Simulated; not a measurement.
Field gradients at the nuclei of RbScS₂

```
CELL_PARAMETERS angstrom
1.91495 1.10560 7.55200
-1.91495 1.10560 7.55200
0.00000 -2.21119 7.55200
ATOMIC_POSITIONS crystal
Rb 0.00000 0.00000 0.00000
Sc 0.50000 0.50000 0.50000
S 0.22811 0.22811 0.22811
S 0.77189 0.77189 0.77189
```

Atoms are numbered in the order listed.

Structure: COD 2020008, as refined from experiment and not relaxed.

Levels of theory: DFT, PBEsol, all-electron PAW with datasets made for the crystal, scalar-relativistic; DFT, PBEsol, PAW with the program's default frozen-core files, scalar-relativistic.

For the crystal-made all-electron datasets (AE datasets): a Γ-centred 9×9×9 k mesh, Fermi–Dirac smearing of 0.01 eV, cutoff 240 eV (chosen by the program for this cell), no spin polarisation. PAW takes a cutoff of 420 eV at this cell (files made with PBE, cores remade for this functional). The runs share mesh, smearing and spin set-up.

Spin–orbit coupling is left out, which moves gradients at and beside heavy atoms by some per cent and at worst by a factor of two.

Vzz is the principal value of largest size of the traceless field-gradient tensor, in 10²¹ V/m², and η = (Vxx − Vyy)/Vzz with |Vzz| ≥ |Vyy| ≥ |Vxx|.

| site | site symmetry | Vzz (η), AE datasets | Vzz (η), PAW |
| --- | --- | --- | --- |
| Rb1 | -3m | -8.36 (η = 0.00) | -8.48 (η = 0.00) |
| Sc2 | -3m | 0.55 (η = 0.00) | 0.52 (η = 0.00) |
| S3 | 3m | -0.36 (η = 0.00) | -0.36 (η = 0.00) |

The Cartesian tensor at Rb1 from AE datasets, in 10²¹ V/m²:

```
 4.18  0.00  0.00
 0.00  4.18  0.00
 0.00  0.00 -8.36
```

Run times: two timed runs behind this (inputs of 4 atoms) took 38 s of wall time each, on one thread of Arm Neoverse V2. Launch command: `dft run input.yaml --threads 1 --pin off --max-ram 4096MiB --backend cpu --events-out ev --progress --plain --runs-dir out`. The hosts were shared, so the times are rough. The program was a development build.
